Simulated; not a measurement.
## Does ZnGa2S4 in I-42m form from Ga2S3 and ZnS?

Plane-wave DFT with scalar-relativistic PAW potentials, cutoff 420 eV, Γ-centred meshes chosen by cell and gap, Gaussian smearing with energies taken to zero width. Every cell was relaxed (cell and atoms) in a run of its own, within the symmetry of its start. Functional: PBEsol.

The ternary relaxed to I-42m, 7 atoms in the computed cell, a = 5.158 Å, c = 10.663 Å; sites (symmetry × multiplicity) Zn -42m × 2, Ga -4.. × 4, S ..m × 8.

Total energies hold large constants for each element; a whole number of eV per atom of each element is taken off below, which cancels in a balanced reaction.

| compound | lowest structure computed | structures tried | V (Å³/atom) | gap on mesh (eV) | E (eV per formula unit, common shift removed) |
| --- | --- | --- | --- | --- | --- |
| ZnGa2S4 | I-42m | 1 | 20.26 | 1.93 | -5.0939 |
| Ga2S3 | Cc | 2 | 21.33 | 1.76 | -3.4894 |
| ZnS | F-43m | 4 | 19.21 | 2.09 | -1.4405 |

Q: Balance the reaction and work out its energy at 0 K.

A: The balance is Ga2S3 + ZnS → ZnGa2S4. ΔE = -0.164 eV per formula unit, -23 meV/atom, and the volume changes by -2.2 %. The ternary lies below these binaries, so it can form from them; whether it is stable also hangs on other ternaries and on other oxidation states, which this balance leaves out. Against the elements it is bound by 0.75 eV/atom, 32 times the size of this reaction energy: most of the binding is already in the binaries, and stability is decided by the small rest. A lower form of a binary that wasn't tried would raise the value, and a lower form of the ternary would lower it.

Time and hardware: 6 timed runs behind this (inputs of 2 to 32 atoms) took 0.83 s to 2.3 min of wall time each (median 4.6 s), on 2 to 8 threads of various Arm Neoverse and Intel Xeon processors (where recorded). Launch command of the longest: `dft run input.yaml --threads 2 --pin off --max-ram 7168MiB --backend cpu --events-out ev --progress --plain --runs-dir out`. Some hosts were shared with other jobs. The program was a development build.
